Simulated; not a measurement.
# Li2S: energy along a strain

Li2S, Fm-3m, a = 5.708 Å (as given, not relaxed at this level: -0.4 GPa). The program: r2SCAN, PAW, 500 eV, Γ-centred 8×8×8 mesh on 3 atoms, Gaussian smearing 0.05 eV; no spin polarisation. Cell vectors (Å): 0.000 2.854 2.854; 2.854 0.000 2.854; 2.854 2.854 0.000. The cell is strained by x per cent times the pattern (1 -1 0 0 0 0) in the order xx yy zz yz xz xy (engineering shears), with fractional coordinates held. y is the free energy over the start, V0 = 15.498 Å³/atom. Symmetry makes y even in x. Points with a strain past 8.5 % were computed too (2) and aren't used here.

```tsv
x (%)	y (meV/atom)
-5.00	16.50
0.00	0.00
1.25	1.03
2.50	4.11
3.75	9.26
6.25	25.86
7.50	?
```

**Question.** Fit y = c2 x² + c4 x⁴ to the other rows, get the stiffness along the pattern, and predict the missing energy.

**Answer.** Least squares on the rows shown. y = 0.65654 x² + 0.00013979 x⁴. The clamped-ion stiffness p·C·p = 2 × 6.565 eV × 160.2 / 15.498 Å³ = 136 GPa (second derivative at the start, which stands under stress). At x = 7.50 the fit asked for gives 37.37 meV/atom. The run gave 37.36 meV/atom, so the fit is 0.01 meV/atom too high, a small miss on the scale of the series.

Cost: 9 of the runs behind this (r2SCAN single point; inputs of 3 atoms) took 2.3 to 9 s of wall time each (median 7.3 s), on one thread of Arm Neoverse V1 or Arm Neoverse V2. Launch command: `dft run input.yaml --threads 1 --pin off --max-ram 2560MiB --backend cpu --events-out ev --progress --plain --runs-dir out`. The hosts were shared, and the program was a development build.
